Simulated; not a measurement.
**SCF questions for Ni**

Ni is taken as a measured crystal structure (space group Fm-3m), 1 atom in the cell. The computed pressure is over 10 GPa in size, so the cell is far from the computed equilibrium volume. Source: COD entry 2100637; the sample's temperature and pressure aren't taken into account, and it need not be the stable phase.

```
Ni
1.0
     0.00000    1.77255    1.77255
     1.77255    0.00000    1.77255
     1.77255    1.77255    0.00000
Ni
1
Direct
  0.00000 0.00000 0.00000
```

Numbers behind element symbols give the atom's place in this list.

Computed with DFT, LDA, PAW, plane waves, scalar-relativistic (development build ahead of 0.2.0).

- Plane-wave cutoff: 420 eV
- k-point mesh: 15×15×15 (Γ-centred)
- Occupations: Fermi–Dirac smearing, 0.1 eV
- Spin: off

The starting density is a sum of atomic densities corrected by a trained network, so it is already close to self-consistency.

Spin is off, though the compound may be magnetic.

Default run: converged in 6 iterations, with no gap on the k-mesh. The search for lower states is off, and runs that name a mixer don't switch to direct minimisation.

Question: Outcome with linear mixing, β 0.2, Kerker (limit 70 iterations)?

Answer: Converged in 31 iterations: the same free energy.

Question: Change to linear mixing, β 1.0, Kerker (limit 70 iterations). Does it converge, and to what?

Answer: Not converged after 70 iterations. The run falls into a cycle of 2 steps and the residual stays around 5e+02 eV: the energy estimate swings by 56 eV, as each step overshoots and the next one undoes it.

Question: Outcome with cutoff 180 eV (limit 70 iterations)?

Answer: Converged in 6 iterations: free energy shifted by +30253 meV/atom, so these numbers say nothing of the material, pressure -110.6 GPa against -21.2.

Question: Rank these settings by the iterations they needed, fewest first.
A. Anderson, β 1.0, history 4, no preconditioner
B. direct minimisation
C. Broyden, β 0.7, preconditioner local Kerker
D. linear mixing, β 0.2, Kerker

Answer: B (5), A (6), C (8), D (31).

Launched as:
```sh
dft run input.yaml --threads 2 --pin off --max-ram 5120MiB --backend cpu --events-out ev --progress --plain --runs-dir out
```

Machine: 2 threads of Intel(R) Xeon(R) Processor @ 2.50GHz (Skylake/Cascade Lake), with other jobs on the host.

Question: About how long does the default run take there, and how much memory does it need?

Answer: 5.2 s, 0.28 GiB (6 iterations, 120 k-points after symmetry).
